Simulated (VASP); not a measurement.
# LiPb: single point with PBEsol

Crystal: LiPb.

```
Li Pb
1.0
     3.52200    0.00000    0.00000
     0.00000    3.52200    0.00000
     0.00000    0.00000    3.52200
Li Pb
1 1
Direct
  0.50000 0.50000 0.50000
  0.00000 0.00000 0.00000
```

```yaml
Program: VASP 6.6.1
Task: single point
Functional: PBEsol
Potentials_or_basis: VASP PAW PBE potentials, release 64 (Li_sv, Pb_d)
Cutoff: 520 eV
k_mesh: 6 × 6 × 6
Occupations: gaussian, width 0.1 eV
Spin: no spin polarisation
```

The band gap on the k mesh is none (metal or under the smearing width).

Levels at points of the mesh, in eV from the Fermi level:
```csv
k point,band 5,band 6,band 7,band 8,band 9,band 10,band 11,band 12
"(0.00, 0.00, 0.00)",-16.80,-16.80,-10.81,2.06,2.06,2.06,5.35,6.26
"(0.50, 0.00, 0.00)",-16.83,-16.79,-9.26,-4.25,4.42,4.42,5.79,7.14
"(0.50, 0.50, 0.00)",-16.87,-16.67,-7.54,-3.04,-3.04,2.07,6.31,8.22
"(0.50, 0.50, 0.50)",-16.66,-16.66,-5.95,-0.84,-0.84,-0.84,2.29,2.29
```

Wall time 28 s on 1 thread of Intel(R) Xeon(R) Platinum 8259CL CPU @ 2.50GHz (Skylake/Cascade Lake), with other jobs on the host, peak memory 0.15 GiB.

 Spin-orbit coupling is left out, which matters for the levels of Pb.
